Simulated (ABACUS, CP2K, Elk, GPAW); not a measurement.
# The equilibrium volume of InP

The structure is cubic, space group F-43m (No. 216). Conventional cell: a = 5.861 Å, b = 5.861 Å, c = 5.861 Å, α = 90.00°, β = 90.00°, γ = 90.00°. In (site symmetry -43m) is surrounded by 4 P at 2.54 Å. P (site symmetry -43m) is surrounded by 4 In at 2.54 Å.

```csv
rung,level,program and potentials,cutoff (eV),k mesh,smearing,task,core time,chip,equilibrium volume (Å³/atom),miss,notes
GGA + dispersion,PBE+D4,"GPAW, GPAW PAW data sets (gpaw-data 1.2.1)",600,6 × 6 × 6,fermi-dirac 0.05,equation of state,53 s,Arm Neoverse V2,25.46,+0.8 %,-
GGA + dispersion,PBEsol+D4,"GPAW, PAW data sets generated for this functional",600,6 × 6 × 6,fermi-dirac 0.05,equation of state,56 s,Arm Neoverse V2,(a),?,-
non-local van der Waals functional,vdW-DF-cx,"GPAW, GPAW PAW data sets (gpaw-data 1.2.1)",600,6 × 6 × 6,fermi-dirac 0.05,equation of state,73 s,Arm Neoverse V1,25.82,+2.2 %,potentials made for PBE
GGA,PBE,"ABACUS, PseudoDojo NC SR 0.4.1 PBE standard, plane waves",966,8 × 8 × 8,fermi-dirac 0.05,equation of state,-,Intel Xeon Platinum 8488C Sapphire Rapids,26.48,+4.8 %,-
LDA,LDA,"ABACUS, GBRV ultrasoft 1.5 LDA, plane waves",544,6 × 6 × 6,fermi-dirac 0.05,equation of state,-,Intel Xeon 6975P-C Granite Rapids,(b),?,fit through 4 volumes
LDA,LDA,"CP2K, GTH_POTENTIALS In GTH-PADE-q13, P GTH-PADE-q5; TZVP-MOLOPT-PBE-GTH basis",-,8 × 8 × 8,fermi-dirac 0.05,equation of state,-,Intel Xeon 6975P-C Granite Rapids,24.87,-1.6 %,atomic basis
GGA,B86bPBE,"ABACUS, GBRV ultrasoft 1.5 PBE, plane waves",544,6 × 6 × 6,fermi-dirac 0.05,relaxation of cell and atoms,-,Intel Xeon Platinum 8488C Sapphire Rapids,26.36,+4.3 %,potentials made for PBE
GGA,PBEsol,"CP2K, POTENTIAL_UZH In GTH-PBE-q13, P GTH-PBE-q5; TZVP-MOLOPT-PBE-GTH basis",-,8 × 8 × 8,fermi-dirac 0.01,equation of state,-,Arm Neoverse V1,25.75,+1.9 %,atomic basis; potentials made for PBE
GGA + dispersion,PBE+D3(BJ),"Elk, all-electron APW+lo, large basis",-,6 × 6 × 6,fermi-dirac 0.05,equation of state,-,Arm Neoverse N1,(c),?,-
```

Times are single runs on shared hosts and different chips, so they are rough; meshes, cutoffs and the tasks' sizes weigh on the time. All rows: no spin polarisation. Smearing widths are in eV. Meshes differ between rows, which moves values too. Meshes are those of the run's cell of 2 atoms unless a note names another. Relaxations start from the cell shown or near it and stop with a little pressure left. Misses use the values as printed. Runs on faulty files, with rough fits or with known faults for this quantity aren't shown. No row holds spin-orbit coupling.

Measured: 25.27 Å³/atom at 291.15 K (a printed reference work). The runs are for a static lattice.

Question: Estimate the values left out from the other rows.

Answer: (a) 24.88 Å³/atom, miss -1.5 %; (b) 24.71 Å³/atom, miss -2.2 %; (c) 25.60 Å³/atom, miss +1.3 %.
